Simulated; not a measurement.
## PbSe: the effect of functional

PbSe:

```
Pb Se
1.0
     3.70707    0.00000    0.00000
     0.00000    3.70707    0.00000
     0.00000    0.00000    3.70707
Pb Se
1 1
Direct
  0.00000 0.00000 0.00000
  0.50000 0.50000 0.50000
```

Measurements of this composition are mostly on another form, of space group No. 225.

The cell isn't the ideal one: volume scaled by 0.94.

Alike in all runs:

```yaml
Program: an electronic-structure code
Task: single point
Potentials_or_basis: all-electron LAPW, scalar-relativistic
Cutoff: 165 eV (chosen from the basis error)
Basis_error_allowed: 0.001 eV/atom
k_mesh: 7 × 7 × 7
Occupations: fermi-dirac, width 0.05 eV
Spin: no spin polarisation
```

Task: One run gave: pressure -0.2 GPa. Which functional did it use?
A. r2SCAN
B. PBEsol
C. LDA

Result: B.

```csv
functional,pressure (GPa)
LDA,-1.9
PBEsol,-0.2
r2SCAN,2.6
```

Runs at the PBE level aren't shown here.

Wall time of the runs with 2 atoms in the input: LDA single point, 7.8 s; PBEsol single point, 8.1 s; r2SCAN single point, 11 s. They ran on one thread of Arm Neoverse V1. Each time covers all that its run computed. The hosts were shared with other jobs. The program was a development build.
